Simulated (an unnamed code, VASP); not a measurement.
This is a calculation of TiSi for VASP 6.6.1.

INCAR

```
SYSTEM = TiSi
PREC = Accurate
ENCUT = 520
EDIFF = 1E-7
ISMEAR = -1
SIGMA = 0.05
LREAL = .FALSE.
LASPH = .TRUE.
NELM = 100
ALGO = Normal
ISIF = 2
LWAVE = .FALSE.
LCHARG = .FALSE.
GGA = PE
NBANDS = 15
```

Contents of KPOINTS:

```
Automatic mesh
0
G
  10 10 7
  0 0 0
```

Contents of POSCAR:

```
TiSi
1.0
    1.7791027398     -2.0743950539      0.0000000000
    1.7791027398      2.0743950539      0.0000000000
    0.0000000000      0.0000000000      3.7262809049
Ti Si
1 1
Direct
    0.5000000000      0.5000000000      0.0000000000
    0.0000000000      0.0000000000      0.5000000000
```

Potentials or basis: VASP PAW PBE potentials, release 64 (Ti_sv, Si).

Launch:

```sh
$ cat potpaw_PBE.64/Ti_sv/POTCAR potpaw_PBE.64/Si/POTCAR > POTCAR
$ mpirun -np 1 vasp_std > vasp.out
```

Q: Set up the same calculation for the unnamed code. Potentials there: unnamed-code PAW.

A: As run (the cutoff follows the program's own potentials):

Contents of input.yaml:

```yaml
crystal:
  lattice:
    - [1.7791027398, -2.0743950539, 0.0]
    - [1.7791027398, 2.0743950539, 0.0]
    - [0.0, 0.0, 3.7262809049]
  atoms:
    - { symbol: Ti, position: [0.5, 0.5, 0.0] }
    - { symbol: Si, position: [0.0, 0.0, 0.5] }
hamiltonian:
  xc: pbe
  pseudopotentials: { kind: paw }
kpoints:
  mp_grid: { grid: [10, 10, 7] }
scf:
  occupations: { method: fermi_dirac, width: 0.05 }
output:
  forces: true
  stress: true
  eigenvalues: true
```

Potentials or basis: unnamed-code PAW.

The run is started by

```sh
$ dft run input.yaml --threads 2 --pin off --max-ram 5120MiB --backend cpu --events-out ev --progress --plain --runs-dir out
```

Both were run:

|  | VASP | unnamed code | unnamed code less VASP |
| --- | --- | --- | --- |
| gap on the k mesh at the Fermi level (eV) | none | none | - |
| pressure (GPa) | 9.5 | 9.6 | +0.12 |
| largest component of the traceless stress (GPa) | 1.90 | 1.87 | -0.032 |

A gap of «none» marks a metal or a gap that the smearing closes. With one functional, cell and mesh, what is left measures potentials, basis and numerics.

Time and hardware:

- unnamed code: 1.9 s of wall time on 2 threads of an Arm Neoverse N1, started by `dft run input.yaml --threads 2 --pin off --max-ram 5120MiB --backend cpu --events-out ev --progress --plain --runs-dir out`.

Each time is that of a single run on a shared host, so it is rough. A time includes anything else that the run computed. The unnamed code was a development build. These times show the scale of the cost.
